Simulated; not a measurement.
**HfOs: equation of state**

The task here is to estimate one member of a computed series from the others.

Method: DFT PBE, scalar-relativistic.

**Starting point**

The structure is cubic, space group Pm-3m (No. 221). Conventional cell: a = 3.239 Å, b = 3.239 Å, c = 3.239 Å, α = 90.00°, β = 90.00°, γ = 90.00°. Hf (site symmetry m-3m) is surrounded by 8 Os at 2.81 Å. Os (site symmetry m-3m) is surrounded by 8 Hf at 2.81 Å.

As a file:

```
CELL_PARAMETERS angstrom
3.23900 0.00000 0.00000
0.00000 3.23900 0.00000
0.00000 0.00000 3.23900
ATOMIC_POSITIONS crystal
Hf 0.00000 0.00000 0.00000
Os 0.50000 0.50000 0.50000
```

The cell is a deposited one (Crystallography Open Database entry 1523505); the temperature and pressure of the measurement aren't taken into account, and nothing was relaxed.

Atoms are numbered in the order of the input: Hf1, Os2.

Set-up of the first run:

input.yaml

```yaml
crystal:
  lattice:
    - [3.1840910873, 0.0, 0.0]
    - [0.0, 3.1840910873, 0.0]
    - [0.0, 0.0, 3.1840910873]
  atoms:
    - { symbol: Hf, position: [0.0, 0.0, 0.0] }
    - { symbol: Os, position: [0.5, 0.5, 0.5] }
kpoints:
  mp_grid: { grid: [13, 13, 13] }
scf:
  occupations: { method: fermi_dirac, width: 0.08 }
hamiltonian:
  xc: pbe
  pseudopotentials: { kind: all_electron, lapw: { basis_error: 0.0005 } }
output:
  forces: true
  stress: true
  eigenvalues: true
```

Steps of the session up to this table: Volume × 0.95, LAPW; Volume × 0.95, PAW; Volume × 0.95, crystal datasets; Volume × 0.975, LAPW; Volume × 0.975, PAW; Volume × 1.025, LAPW; Volume × 1.025, PAW; Volume × 1.05, LAPW; Volume × 1.05, PAW; Volume × 1.05, crystal datasets.

One of the session's tables, all rows but one given; the rest of the session is left out.

It belongs to the step «The equation of state». 

```
          method  volume (Å³/atom)  pressure (GPa)
            LAPW            16.141           18.36
            LAPW            16.566           11.06
            LAPW            16.990            4.65
            LAPW            17.415           -0.99
            LAPW            17.840           -5.95
             PAW            16.141           18.36
             PAW            16.566           11.05
             PAW            16.990            4.63
             PAW            17.415           -1.01
             PAW            17.840               ?
crystal datasets            16.141           18.37
crystal datasets            16.990            4.65
crystal datasets            17.840           -5.95
```

**Question.** Estimate the row for PAW, 17.840.

As computed: pressure (GPa): -5.98. In the column «pressure (GPa)» it is the lowest.

Limits of these values: Warnings in the runs' records: gradients without spin orbit, crystal datasets made.

Cost: 13 timed runs behind this (inputs of 2 atoms) took 6.7 s to 9.3 min of wall time each (median 42 s), on one thread (processor not recorded). The program was a development build.
